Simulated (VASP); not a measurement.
Set up this calculation in VASP 6.6.1, as the native input.

- Task: single point
- Functional: PBE
- Potentials or basis: VASP PAW PBE potentials, release 64 (Mg, Zn, O)
- Cutoff: 520 eV
- k mesh: 9 × 9 × 6
- Occupations: gaussian, width 0.05 eV
- Spin: no spin polarisation
- Dipole correction: no
- Further INCAR settings: ALGO = Fast; EDIFF = 1e-07; NBANDS = 21

The structure of MgZnO2 lies in POSCAR:

```
MgZnO2
1.0
    3.3057012125      0.0000000000      0.0000000000
   -1.6528506062      2.6910519537      0.0000000000
    0.0000000000      0.0000000000      5.2091000000
Mg Zn O
1 1 2
Direct
    0.3333333333      0.6666666667      0.4967400000
    0.6666666667      0.3333333333      0.0031840000
    0.3333333333      0.6666666667      0.8827320000
    0.6666666667      0.3333333333      0.3893440000
```

The cell comes from a database or a generator and needn't be the stable form of this composition.

The cell isn't the ideal one: strain -0.0600 x Voigt [0, 1, 0, 0, 0, 0], atoms carried along.

These files were run (other wordings do the same):

INCAR

```
ALGO = Fast ; EDIFF = 1E-7
ENCUT = 520 ; GGA = PE
ISIF = 2 ; ISMEAR = 0
LASPH = True ; LCHARG = True
LELF = True ; LREAL = False
LVHAR = True ; LWAVE = False
NBANDS = 21 ; NELM = 100
PREC = Accurate ; SIGMA = 0.05
```

KPOINTS

```
k-points
0
Gamma
  9 9 6
```

Potentials or basis: VASP PAW PBE potentials, release 64 (Mg, Zn, O).

Command:

```console
$ cat potpaw_PBE.64/Mg/POTCAR potpaw_PBE.64/Zn/POTCAR potpaw_PBE.64/O/POTCAR > POTCAR
$ mpirun -np 1 vasp_std > vasp.out
```

Results of the run:

```
Pressure               : 8.8 GPa
Largest force          : 0.809 eV/Å
Band gap on the k mesh : 1.70 eV, direct
```

Caveat: an odd mesh through Γ misses points on the zone boundary, where band edges often lie.

It took 88 s on 1 thread of Intel(R) Xeon(R) Platinum 8488C (Sapphire Rapids), with other jobs on the host, peak memory 0.27 GiB.
